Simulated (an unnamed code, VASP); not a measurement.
Given: the input of a run of the unnamed code on CdTe.

The input input.yaml:

```yaml
crystal:
  lattice:
    - [4.5386841422, 0.0, 0.0]
    - [-2.2693420711, 3.9306157669, 0.0]
    - [0.0, 0.0, 7.447236956]
  atoms:
    - { symbol: Te, position: [0.6666666667, 0.3333333333, 0.87463544] }
    - { symbol: Te, position: [0.3333333333, 0.6666666667, 0.37463544] }
    - { symbol: Cd, position: [0.6666666667, 0.3333333333, 0.50036456] }
    - { symbol: Cd, position: [0.3333333333, 0.6666666667, 0.00036456] }
hamiltonian:
  xc: pbesol
  pseudopotentials: { kind: paw }
kpoints:
  mp_grid: { grid: [7, 7, 4] }
scf:
  occupations: { method: fermi_dirac, width: 0.05 }
output:
  forces: true
  stress: true
  eigenvalues: true
```

Potentials or basis: unnamed-code PAW.

The run is started by

```bash
$ dft run input.yaml --threads 1 --pin off --max-ram 3584MiB --backend cpu --events-out ev --progress --plain --runs-dir out
```

Task: Set up the same calculation for VASP 6.6.1. Potentials there: VASP PAW PBE potentials, release 64 (Te, Cd).

Result: As run (the cutoff follows the program's own potentials):

Contents of INCAR:

```
SYSTEM = CdTe
  PREC = Accurate
  ENCUT = 520
  EDIFF = 1E-7
  ISMEAR = -1
  SIGMA = 0.05
  LREAL = .FALSE.
  LASPH = .TRUE.
  NELM = 80
  ALGO = Normal
  ISIF = 2
  LWAVE = .FALSE.
  LCHARG = .FALSE.
  GGA = PS
  NBANDS = 26
```

KPOINTS

```
Automatic mesh
0
G
  7 7 4
  0 0 0
```

POSCAR

```
CdTe
1.0
    4.5386841422      0.0000000000      0.0000000000
   -2.2693420711      3.9306157669      0.0000000000
    0.0000000000      0.0000000000      7.4472369560
Te Cd
2 2
Direct
    0.6666666667      0.3333333333      0.8746354400
    0.3333333333      0.6666666667      0.3746354400
    0.6666666667      0.3333333333      0.5003645600
    0.3333333333      0.6666666667      0.0003645600
```

Potentials or basis: VASP PAW PBE potentials, release 64 (Te, Cd).

The run is started by

```bash
$ cat potpaw_PBE.64/Te/POTCAR potpaw_PBE.64/Cd/POTCAR > POTCAR
$ mpirun -np 1 vasp_std > vasp.out
```

Both were run:

|  | VASP | unnamed code | unnamed code less VASP |
| --- | --- | --- | --- |
| gap on the k mesh at the Fermi level (eV) | 0.78 | 0.77 | -0.003 |
| least direct gap on the mesh (eV) | 0.78 | 0.77 | -0.003 |
| pressure (GPa) | 1.4 | 1.3 | -0.18 |

The two sets of potentials don't hold the same shells in valence.

Caveats: spin-orbit coupling is left out, which moves the levels of the heavy elements; the PAW data sets were made with another functional, which shifts forces and pressure a little (VASP); odd divisions of the mesh miss points on the zone boundary, where band edges often lie, so the gap on the mesh can be too wide (unnamed code); the PAW data sets come from PBE, with cores solved anew for the run's functional, which leaves a small shift of forces and pressure (unnamed code).

Cost of the runs:

|  | unnamed code | VASP |
| --- | --- | --- |
| wall time | 8.9 s | not given |
| run on | 1 thread | 1 core |
| processor | Intel Xeon at 2.3 GHz | Intel Xeon Platinum 8259CL (Skylake/Cascade Lake) |
| launch command | `dft run input.yaml --threads 1 --pin off --max-ram 3584MiB --backend cpu --events-out ev --progress --plain --runs-dir out` | `mpirun -np 1 vasp_std > vasp.out` |

Each time is that of a single run on a shared host, so it is rough. A run may also have computed things that aren't shown. The unnamed code was a development build. These times show the scale of the cost.
